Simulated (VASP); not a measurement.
Crystal: ZnCl2.

```
CELL_PARAMETERS angstrom
3.70000 0.00000 0.00000
0.00000 3.70000 0.00000
0.00000 0.00000 10.67000
ATOMIC_POSITIONS crystal
Zn 0.50000 0.50000 0.50000
Zn 0.00000 0.00000 0.00000
Cl 0.50000 0.00000 0.87500
Cl 0.50000 0.00000 0.37500
Cl 0.00000 0.50000 0.62500
Cl 0.00000 0.50000 0.12500
```

- Program: VASP 6.6.1
- Task: single point
- Functional: PBE
- Potentials or basis: VASP PAW PBE potentials, release 64 (Zn, Cl)
- Cutoff: 520 eV
- k mesh: 7 × 7 × 3
- Occupations: fermi-dirac, width 0.05 eV
- Spin: no spin polarisation

On this cell: pressure 2.0 GPa; largest force 0.157 eV/Å; band gap on the k mesh 3.86 eV, direct.

The same run follows on a disturbed copy (atoms moved at random, drawn with an rms of 0.05 Å):

```
Zn Cl
1.0
     3.70000    0.00000    0.00000
     0.00000    3.70000    0.00000
     0.00000    0.00000   10.67000
Zn Cl
2 4
Direct
  0.50536 0.51077 0.49728
  0.99702 0.99941 0.99400
  0.50622 0.00635 0.87341
  0.51157 0.99774 0.37402
  0.01064 0.49317 0.62911
  0.00632 0.50061 0.12584
```

Task: What changes?

Result: The energy moves by +5.6 meV/atom; pressure 1.5 GPa; largest force 0.644 eV/Å; band gap on the k mesh 3.75 eV, direct.

Forces on the atoms (eV/Å):
```
Zn   0.066 -0.280  0.449
Zn   0.225  0.005  0.603
Cl  -0.225 -0.013 -0.362
Cl   0.003  0.275 -0.201
Cl  -0.075  0.014 -0.262
Cl   0.006 -0.001 -0.227
```

Stress tensor (GPa, compression positive):
```
 1.61  0.01  0.21
 0.01  1.27 -0.37
 0.21 -0.37  1.56
```

Caveats: an odd mesh through Γ misses points on the zone boundary, where band edges often lie; the cell's inner coordinates are idealised or old, which leaves forces on the atoms.

Run times: of two timed runs behind this (PBE single point; inputs of 6 atoms), the shorter took 56 s of wall time and the longer 2.8 min, on one MPI rank of Intel Xeon 6975P-C (Granite Rapids). Launch command: `mpirun -np 1 vasp_std > vasp.out`. The hosts were shared, so the times are rough.
